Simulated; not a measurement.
The system is MnAu.

```
Au Mn
1.0
     3.20776    0.00000    0.00000
     0.00000    3.20776    0.00000
     0.00000    0.00000    3.20776
Au Mn
1 1
Direct
  0.00000 0.00000 0.00000
  0.50000 0.50000 0.50000
```

The cell comes from a database or a generator and needn't be the stable form of this composition.

Base run:

- Program: an electronic-structure code
- Functional: r2SCAN
- Potentials or basis: built-in PAW
- Cutoff: 500 eV (not typed: the program's choice for these potentials)
- k mesh: 8 × 8 × 8
- Occupations: fermi-dirac, width 0.05 eV
- Spin: collinear spin, ferromagnetic start
- Starting moments: [0.0, 4.0] μB

Its results: band gap on the k mesh none (metal or under the smearing width); pressure 0.5 GPa; net moment 4.30 μB per cell; site moments Au +0.07; Mn +4.18 μB.

Q: The run is repeated on the same cell with these changes: functional from r2SCAN to PBE; cutoff from 500 eV (not typed: the program's choice for these potentials) to 420 eV (not typed: the program's choice for these potentials). What comes out?

A: Band gap on the k mesh none (metal or under the smearing width); pressure 0.6 GPa; net moment 4.06 μB per cell; site moments Au +0.08; Mn +3.90 μB.

Caveats: spin-orbit coupling is left out, which moves the levels of the heavy elements; the magnetic or orbital state may not be the lowest (some runs); the PAW data sets come from PBE, with cores solved anew for the run's functional, which leaves a small shift of forces and pressure (some runs).

Wall times with 2 atoms in the input: PBE band structure, 7.9 s; r2SCAN band structure, 15 s. They ran on 2 threads of Intel Xeon at 2.5 GHz (Skylake/Cascade Lake). Launch command: `dft run input.yaml --threads 2 --pin off --max-ram 5632MiB --backend cpu --events-out ev --progress --plain --runs-dir out`. This isn't a like-for-like benchmark. The hosts were shared with other jobs. The program was a development build.
